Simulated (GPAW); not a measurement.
A run of GPAW 26.7.0 is set up as follows.

Contents of run.py:

```python
from ase import Atoms
from ase.calculators.mixing import SumCalculator
from ase.filters import FrechetCellFilter
from ase.io import write
from ase.optimize import BFGS
from dftd3.ase import DFTD3
from gpaw import GPAW, PW, setup_paths

setup_paths.insert(0, '.')

atoms = Atoms(['Ga', 'Ga', 'Ga', 'Ga'],
              cell=[[3.81695661, -2.32662955, 0.0],
                    [3.81695661, 2.32662955, 0.0],
                    [0.0, 0.0, 4.488254]],
              scaled_positions=[[0.66555049, 0.00968539, 0.25],
                                [0.00968539, 0.66555049, 0.75],
                                [0.33444951, 0.99031461, 0.75],
                                [0.99031461, 0.33444951, 0.25]],
              pbc=True)

calc = GPAW(mode=PW(600),
            xc='PBEsol',
            kpts={'size': (6, 6, 5), 'gamma': True},
            occupations={'name': 'fermi-dirac', 'width': 0.05},
            nbands=16,
            convergence={'density': 1e-05, 'forces': 0.0001},
            maxiter=150,
            txt='gpaw.txt')
atoms.calc = SumCalculator([calc, DFTD3(method='pbesol', damping='d3bj')])
opt = BFGS(FrechetCellFilter(atoms), trajectory='relax.traj', logfile='-')
done = opt.run(fmax=0.02, steps=60)
calc.write('gs.gpw')
write('result.traj', atoms)
print('Converged:', done)
print('Cell:', atoms.cell.cellpar().round(4))
print('Volume:', round(atoms.get_volume(), 4))
print(atoms.get_scaled_positions().round(5))
```

Potentials or basis: PAW data sets generated in the run's folder for this functional, pw.

Launch:

```sh
$ gpaw-setup -f PBEsol Ga
$ OMP_NUM_THREADS=1 python run.py
```

Problem. Predict the band gap on the k mesh.

Solution. None (metal or under the smearing width).

Problem. Predict the relaxed cell.

Solution. a = 4.447 Å, b = 4.447 Å, c = 4.464 Å, α = 90.00°, β = 90.00°, γ = 60.28°.

Step by step:
| step | energy change (eV) | largest force (eV/Å) | pressure (GPa) | volume (Å³) |
| --- | --- | --- | --- | --- |
| 1 | 0.0000 | 0.0399 | -1.70 | 79.72 |
| 2 | -0.0022 | 0.0407 | -1.58 | 79.54 |
| 3 | -0.0182 | 0.0744 | 0.47 | 76.86 |
| 4 | -0.0188 | 0.0660 | 0.34 | 77.00 |
| 5 | -0.0219 | 0.0480 | -0.06 | 77.38 |
| 6 | -0.0250 | 0.0912 | -0.21 | 77.43 |
| 7 | -0.0288 | 0.1281 | -0.15 | 77.16 |
| 8 | -0.0312 | 0.1144 | 0.04 | 76.77 |
| 9 | -0.0324 | 0.0518 | 0.15 | 76.62 |
| 10 | -0.0329 | 0.0138 | 0.09 | 76.67 |
| 11 | -0.0330 | 0.0191 | 0.00 | 76.75 |
| 12 | -0.0332 | 0.0208 | -0.09 | 76.84 |
| 13 | -0.0334 | 0.0185 | -0.16 | 76.90 |
| 14 | -0.0337 | 0.0109 | -0.21 | 76.90 |
| 15 | -0.0339 | 0.0037 | -0.15 | 76.79 |
| 16 | -0.0340 | 0.0046 | -0.04 | 76.67 |

Caveat: the real-space grid changes only in steps as the cell moves; pairwise dispersion overbinds metals, which lowers pressure and volume.

The PBEsol+D3(BJ) cell relaxation behind this (4 atoms in its input) needed 8.9 min of wall time on one thread of Arm Neoverse V1. The host was shared with other jobs.
